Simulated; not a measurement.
CuO (Tenorite): equation of state with PBEsol+D4

Crystal: CuO (Tenorite).

```
CELL_PARAMETERS angstrom
2.34185 -1.71130 0.00000
2.34185 1.71130 0.00000
-0.85003 0.00000 5.05787
ATOMIC_POSITIONS crystal
Cu 0.50000 0.00000 0.50000
Cu 0.00000 0.50000 0.00000
O 0.41840 0.58160 0.75000
O 0.58160 0.41840 0.25000
```

```yaml
Program: an electronic-structure code
Task: equation of state
Functional: PBEsol
Dispersion: D4
Potentials_or_basis: built-in PAW
Cutoff: 420 eV
Density_cutoff: 1680 eV
k_mesh: 10 × 10 × 5
Occupations: fermi-dirac, width 0.05 eV
Spin: no spin polarisation
```

The equilibrium volume is 9.84 Å³/atom. The bulk modulus at fixed shape and positions is 194 GPa and the pressure derivative of the bulk modulus is 4.7.

Energy against volume, from the lowest point:
| volume (Å³/atom) | energy (meV/atom) |
| --- | --- |
| 9.527 | 6.16 |
| 9.730 | 0.36 |
| 9.932 | 0.00 |
| 10.135 | 4.44 |
| 10.338 | 13.14 |
| 10.540 | 25.65 |
| 10.743 | 41.53 |

All runs of the series together: 37 s on 2 threads of Arm Neoverse V1, on a shared host.

Caveat: the cell was scaled at fixed shape and fractional positions, which overstates the stiffness of a crystal with free parameters, most of all of layers and chains; the run has no spin polarisation.
